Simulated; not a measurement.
# Notes on La₂MoO₆

```
CELL_PARAMETERS angstrom
0.00000 4.13300 0.00000
4.13300 0.00000 0.00000
2.06650 2.06650 -8.08104
ATOMIC_POSITIONS crystal
O 0.31000 0.31000 0.88000
O 0.69000 0.19000 0.12000
O 0.81000 0.81000 0.88000
O 0.19000 0.69000 0.12000
O 0.75000 0.25000 0.50000
O 0.25000 0.75000 0.50000
La 0.17400 0.17400 0.65200
La 0.82600 0.82600 0.34800
Mo 0.50000 0.50000 0.00000
```

Method: PBE, no spin polarisation; PAW, plane waves to 420 eV, 6×6×6 Γ-centred mesh, fermi-dirac occupations (width 0.1 eV), atoms fixed.

- Band edges: Within 0.7 eV of the edges, the states project mainly on O p (86 %) below the gap and on Mo d (50 %) and O p (29 %) above it.
- Electronic structure: The gap is 2.93 eV, indirect (the least direct gap found is 3.10 eV). A semilocal functional usually gives too small a gap.
- Forces: The largest is on La7 (and as large on other atoms): 1.61 eV/Å, components (0.00, 0.00, 1.61). It makes 142° with the line to a nearest neighbour, O3 at 2.35 Å, pointing away from it.
- Charges: Bader charges in e: La +2.09, Mo +2.60, O -1.32 to -1.03. In the mean Mo gives up most and O takes most.

Origin: a database entry at a rescaled volume. Caveats: atoms or cell far from equilibrium; f levels without a U or exact exchange are poorly placed.

Cost: the run behind this (9 atoms in its input) took 1.7 min (wall time) on one thread (processor not recorded). The program was a development build.
